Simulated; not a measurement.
Starting structure of a cell relaxation (symmetry kept):

```
Nb Te
1.0
     7.36821   -1.82100    0.00000
     7.36821    1.82100    0.00000
    -3.27000    0.00000    8.78622
Nb Te
3 6
Direct
  0.36030 0.36030 0.70880
  0.63970 0.63970 0.29120
  0.00000 0.00000 0.00000
  0.70300 0.70300 0.62080
  0.29700 0.29700 0.37920
  0.00390 0.00390 0.30980
  0.99610 0.99610 0.69020
  0.35030 0.35030 0.99040
  0.64970 0.64970 0.00960
```

All numbers below come from DFT PBEsol, scalar-relativistic, plane waves, PAW.

Plane waves to 420 eV, a k mesh through Γ of 10×10×4 on the computed 9-atom cell and Gaussian smearing (0.10 eV); no spin polarisation.

Task: What does it relax to?

Result: The volume decreases by 0.85 Å³/atom to 25.34 Å³/atom, and the energy falls by 7.1 meV/atom. Final structure:
```xyz
9
Lattice="7.2575 -1.8006 0.0048 7.2575 1.8006 0.0048 -3.2152 0.0000 8.7253" Properties=species:S:1:pos:R:3 pbc="T T T"
Nb    2.9827    0.0000    6.2188
Nb    8.3171    0.0000    2.5160
Nb    0.0000    0.0000    0.0000
Te    8.2185    0.0000    5.3978
Te    3.0813    0.0000    3.3370
Te   -0.9853    0.0000    2.6923
Te   12.2851    0.0000    6.0425
Te    1.8816    0.0000    8.6459
Te    9.4182    0.0000    0.0889
```

Cost: 1 run of about 20 core-minutes, on Arm Neoverse V1 (shared hosts).